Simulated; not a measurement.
Input of a run:

File input.yaml:

```yaml
crystal:
  lattice:
    - [3.811, 0.0, 0.0]
    - [-1.9055, 3.3004228138, 0.0]
    - [0.0, 0.0, 6.136]
  atoms:
    - { symbol: Sn, position: [0.0, 0.0, 0.0] }
    - { symbol: Se, position: [0.6666666667, 0.3333333333, 0.751] }
    - { symbol: Se, position: [0.3333333333, 0.6666666667, 0.249] }
hamiltonian:
  xc: pbesol
  pseudopotentials: { kind: paw }
kpoints:
  mp_grid: { grid: [8, 8, 5] }
scf:
  occupations: { method: fermi_dirac, width: 0.05 }
output:
  forces: true
  stress: true
  eigenvalues: true
  write_density: true
  write_potential: true
  elf: true
  volumetric_format: npy
relax:
  f_tol: 0.01
  max_steps: 40
  cell: { stress_tol: 0.05, p_target: 20.0 }
```

Potentials or basis: built-in PAW.

Launch:

```bash
$ dft run input.yaml --threads 2 --pin off --max-ram 5632MiB --backend cpu --events-out ev --progress --plain --runs-dir out
```

Question: What does it give for the band gap on the k mesh?

Answer: None (metal or under the smearing width).

Question: What does it give for the relaxed volume?

Answer: 19.63 Å³/atom.

Question: Estimate the space group after relaxing (to 0.05 Å).

Answer: P-3m1 (No. 164).

Question: What does it give for the relaxed cell?

Answer: a = 3.622 Å, b = 3.622 Å, c = 5.182 Å, α = 90.00°, β = 90.00°, γ = 120.00°.

Forces on the atoms (eV/Å):
```
Sn   0.000  0.000  0.000
Se   0.000  0.000 -0.003
Se   0.000  0.000  0.003
```

Caveat: the volume moved by over 15 %; the plane-wave basis is chosen anew once the cell has moved, so the energies of steps on either side of that aren't comparable; this functional lacks dispersion, which binds the layers, so the pressure and a relaxed spacing across them are unreliable; the PAW data sets come from PBE, with cores solved anew for the run's functional, which leaves a small shift of forces and pressure.

Timing: the PBEsol cell relaxation behind this (3 atoms in its input) took 29 s (wall time) on 2 threads of Arm Neoverse V1, with a peak memory of 0.41 GiB. The host was shared, and the program was a development build.
